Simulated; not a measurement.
Debugging a calculation of TaO$_{2}$

The input below was meant for crystalline TaO$_{2}$, with PBE, plane waves and PAW.

```yaml
crystal:
  lattice:
    - [5.007146, 0.0, 0.0]
    - [0.0, 5.007146, 0.0]
    - [0.0, 0.0, 2.876101]
  atoms:
    - { symbol: Ta, position: [0.0, 0.0, 0.5] }
    - { symbol: Ta, position: [0.5, 0.5, 0.0] }
    - { symbol: O, position: [0.714724, 0.285276, 0.5] }
    - { symbol: O, position: [0.285276, 0.714724, 0.5] }
    - { symbol: O, position: [0.214724, 0.214724, 0.0] }
    - { symbol: O, position: [0.785276, 0.785276, 0.0] }
basis:
  ecutwfc: 420
kpoints:
  mp_grid: { grid: [8, 8, 12] }
hamiltonian:
  xc: pbe
scf:
  occupations: { method: gaussian, width: 0.1 }
  max_iter: 2
output:
  forces: true
  stress: true
  eigenvalues: true
```

Command:

```bash
dft run input.yaml --threads 1 --pin off --max-ram 2560MiB --backend cpu --events-out ev --progress --plain --runs-dir out
```

The program printed (HF is the Harris–Foulkes energy, dr2 the density residual in eV):

```text
Pseudopotential: Ta, paw, valence charge 13, recommended cutoff 420 eV (normal)
Pseudopotential: O, paw, valence charge 6, recommended cutoff 420 eV (normal)
Crystal: 6 atoms, lattice volume = 72.108 Å³
Basis set: ecut = 420 eV, 1413 PW (Γ), exchange–correlation on 72×72×40 points (8 copies of the dense FFT grid, shifted against one another)
Bands: 31, of which v1, the nominal top of the filled ones, is band 25 counted from 1 (24 counted from 0)
Symmetry: 16 space group operations
Space group: P42/mnm (ITA 136), of the structure as read, at distance tolerance 4.2e-5 Å
k-points: 105 of 768
Initial density: superposition of atomic densities, corrected by the library's trained network
SCF iter   1: HF=-22139.763957 eV  Δρ=5.18e-3  dr2=1.07e-2
SCF iter   2: HF=-22139.763136 eV  Δρ=1.60e-3  dr2=8.85e-4
Error: did not converge after 2 iterations: dr2 = 8.85e-4 (threshold 1.00e-7), under the density mixer `msr1`, which `scf.mixing.algorithm: auto` chose by the deck's other keys (type `scf.mixing.algorithm: msr1` to keep it); raise `scf.max_iter`, which need not help a stalled SCF …
```

Problem. What is the cause?
A. Too few SCF iterations allowed
B. An atom left out of the cell, with fixed occupations
C. Plain mixing at a large step in a long cell
D. A functional's name that the program doesn't know
E. No empty bands beside a smearing

Solution. A. The limit came before the density residual met its threshold. The cure is a higher or no limit.

The change to the input:

```diff
 scf:
-  max_iter: 2
```

With the mended input the run converges and gives a pressure of -1.12 GPa, a largest force of 0.078 eV/Å, no gap.

The mended run took 24 s on 1 thread of Intel(R) Xeon(R) Processor @ 2.50GHz (Skylake/Cascade Lake), with other jobs on the host, peak memory 0.46 GiB.